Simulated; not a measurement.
The system is MnO2.

```
Mn O
1.0
     2.85496    0.00000    0.00000
    -1.42748    2.47246    0.00000
     0.00000    0.00000   10.22174
Mn O
2 4
Direct
  0.00000 0.00000 0.50000
  0.00000 0.00000 0.00000
  0.66667 0.33333 0.40686
  0.66667 0.33333 0.09314
  0.33333 0.66667 0.59314
  0.33333 0.66667 0.90686
```

Measurements of this composition are mostly on another form, of space group No. 136.

Base run:

```yaml
Program: an electronic-structure code
Functional: PBEsol
Potentials_or_basis: all-electron LAPW, scalar-relativistic
Cutoff: 417 eV
Density_cutoff: 1670 eV
Basis_error_allowed: 0.002 eV/atom
k_mesh: 11 × 11 × 3
Occupations: fermi-dirac, width 0.05 eV
Spin: collinear spin, ferromagnetic start
Starting_moments: "[4.0, 4.0, 0.0, 0.0, 0.0, 0.0] μB"
```

Its results: band gap on the k mesh 0.81 eV, indirect (least direct gap 0.86 eV); pressure -2.3 GPa; net moment 6.00 μB per cell; site moments Mn +2.72; O +0.05 μB; largest force 0.188 eV/Å.

Q: After a change of settings the same cell gave: band gap on the k mesh 2.05 eV, indirect (least direct gap 2.13 eV); pressure -1.2 GPa; net moment 6.00 μB per cell; site moments Mn +2.81; O +0.02 μB; largest force 0.125 eV/Å. Which change was it?
A. basis error allowed from 0.002 eV/atom to 0.001 eV/atom
B. functional from PBEsol to LDA
C. functional from PBEsol to r2SCAN

A: C.

r2SCAN gives the wider gap, since meta-GGAs in the generalised Kohn-Sham scheme recover part of the derivative discontinuity.

Caveats: only a ferromagnetic start was run, and an antiferromagnetic order may lie lower in energy.

Not every run made on this cell is shown here.

Wall time of the runs with 6 atoms in the input: PBEsol single point, 51 s; LDA band structure, 92 s; PBEsol band structure, 1.8 min; r2SCAN band structure, 2.3 min. They ran on 4 threads of Arm Neoverse V1 or Intel Xeon at 2.5 GHz (Skylake/Cascade Lake). Launch command: `dft run input.yaml --threads 4 --pin off --max-ram 14336MiB --backend cpu --events-out ev --progress --plain --runs-dir out`. Each time covers all that its run computed. The hosts were shared, so the times are rough. The program was a development build.
